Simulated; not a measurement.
The system is LaN.

```
La N
1.0
     4.45848    0.00000    0.00000
     0.00000    4.45848    0.00000
     0.00000    0.00000    3.75611
La N
2 2
Cartesian
  0.0000 2.2292 2.7739
  2.2292 0.0000 0.9822
  0.0000 0.0000 0.0000
  2.2292 2.2292 0.0000
```

The cell comes from a database or a generator and needn't be the stable form of this composition.

| Item | Value |
| --- | --- |
| Program | unnamed code |
| Task | relaxation of cell and atoms |
| Functional | PBEsol |
| Potentials or basis | all-electron LAPW, scalar-relativistic |
| Basis error allowed | 0.002 eV/atom |
| k mesh | 6 × 6 × 7 |
| Occupations | fermi-dirac, width 0.05 eV |
| Spin | no spin polarisation |

At the start: volume 18.67 Å³/atom.

Q: How do energy, volume and symmetry change on relaxing?

A: Over 5 steps the energy falls by 14.1 meV/atom and the volume is 17.43 Å³/atom (-6.6 %); space group P4/nmm (No. 129, to 0.05 Å).

The path:
| step | energy change (eV) | largest force (eV/Å) | volume (Å³) |
| --- | --- | --- | --- |
| 1 | 0.0000 | 0.1429 | 74.66 |
| 2 | -0.0098 | 0.2241 | 66.47 |
| 3 | -0.0553 | 0.0236 | 70.27 |
| 4 | -0.0563 | 0.0111 | 69.72 |
| 5 | -0.0563 | 0.0111 | 69.72 |

Final structure:
```xyz
4
Lattice="4.3909 0.0000 0.0000 0.0000 4.3909 0.0000 0.0000 0.0000 3.6159" Properties=species:S:1:pos:R:3 pbc="T T T"
La    0.0000    2.1954    2.6144
La    2.1954    0.0000    1.0015
N     0.0000    0.0000    0.0000
N     2.1954    2.1954    0.0000
```

Time and hardware: the PBEsol cell relaxation behind this (4 atoms in its input) needed 35 s of wall time on 4 threads of Intel Xeon Platinum 8375C (Ice Lake), with a peak memory of 0.52 GiB. The command was `dft run input.yaml --threads 4 --pin off --max-ram 12288MiB --backend cpu --events-out ev --progress --plain --runs-dir out`. The host was shared with other jobs. The program was a development build.
